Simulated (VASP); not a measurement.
Crystal: NbIr.

```
CELL_PARAMETERS angstrom
2.85035 0.00000 0.00000
0.00000 2.85035 0.00000
0.00000 0.00000 3.86100
ATOMIC_POSITIONS crystal
Ir 0.00000 0.00000 0.00000
Nb 0.50000 0.50000 0.50000
```

- Program: VASP 6.6.1
- Task: relaxation of cell and atoms
- Functional: PBE
- Potentials or basis: VASP PAW PBE potentials, release 64 (Ir, Nb_sv)
- Cutoff: 600 eV
- k mesh: 9 × 9 × 7
- Occupations: fermi-dirac, width 0.05 eV
- Spin: no spin polarisation

At the start: pressure 6.1 GPa; volume 15.68 Å³/atom.

Task: How do energy, volume and symmetry change on relaxing?

Result: Over 12 steps the energy falls by 6.8 meV/atom and the volume is 16.03 Å³/atom (+2.2 %); space group P4/mmm (No. 123, to 0.05 Å).

The path:
| step | energy change (eV) | largest force (eV/Å) | pressure (GPa) | volume (Å³) |
| --- | --- | --- | --- | --- |
| 1 | 0.0000 | 0.0000 | 6.08 | 31.37 |
| 2 | 0.0852 | 0.0000 | -13.81 | 34.15 |
| 3 | -0.0135 | 0.0000 | -0.15 | 32.08 |
| 4 | -0.0135 | 0.0000 | 0.05 | 32.06 |
| 5 | -0.0137 | 0.0000 | 0.11 | 32.05 |
| 6 | -0.0137 | 0.0000 | 0.11 | 32.05 |
| 7 | -0.0137 | 0.0000 | 0.12 | 32.05 |
| 8 | -0.0137 | 0.0000 | 0.09 | 32.05 |
| 9 | -0.0137 | 0.0000 | 0.13 | 32.04 |
| 10 | -0.0137 | 0.0000 | 0.15 | 32.05 |
| 11 | -0.0136 | 0.0000 | -0.37 | 32.11 |
| 12 | -0.0137 | 0.0000 | -0.02 | 32.06 |

Final structure:
```xyz
2
Lattice="2.8648 0.0000 0.0000 0.0000 2.8648 0.0000 0.0000 0.0000 3.9065" Properties=species:S:1:pos:R:3 pbc="T T T"
Ir    0.0000    0.0000    0.0000
Nb    1.4324    1.4324    1.9532
```

The PBE cell relaxation behind this (2 atoms in its input) took 91 s (wall time) on one MPI rank of Intel Xeon 6975P-C (Granite Rapids). Launch command: `mpirun -np 1 vasp_std > vasp.out`. The host was shared with other jobs, which can slow a run.
